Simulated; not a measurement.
## Al: the effect of functional

Al:

```
Al
1.0
     0.00000    1.98347    1.98347
     1.98347    0.00000    1.98347
     1.98347    1.98347    0.00000
Al
1
Cartesian
  0.0000 0.0000 0.0000
```

The cell isn't the ideal one: volume scaled by 0.94.

Alike in all runs:

```yaml
Program: an electronic-structure code
Task: single point
Potentials_or_basis: all-electron LAPW, scalar-relativistic
Basis_error_allowed: 0.001 eV/atom
k_mesh: 11 × 11 × 11
Occupations: fermi-dirac, width 0.05 eV
Spin: no spin polarisation
```

| functional | cutoff | pressure (GPa) |
| --- | --- | --- |
| LDA | 140 eV (chosen from the basis error) | 1.2 |
| PBEsol | 139 eV (chosen from the basis error) | 3.4 |
| r2SCAN | 139 eV (chosen from the basis error) | ? |

What does the run with functional r2SCAN give?

Pressure 2.2 GPa.

Wall times: PBEsol single point, 2.1 s; LDA single point, 2.8 s; r2SCAN single point, 3.2 s. They ran on one thread of AMD EPYC 7R43 (Zen 3). This isn't a like-for-like benchmark. The hosts were shared with other jobs. The program was a development build.
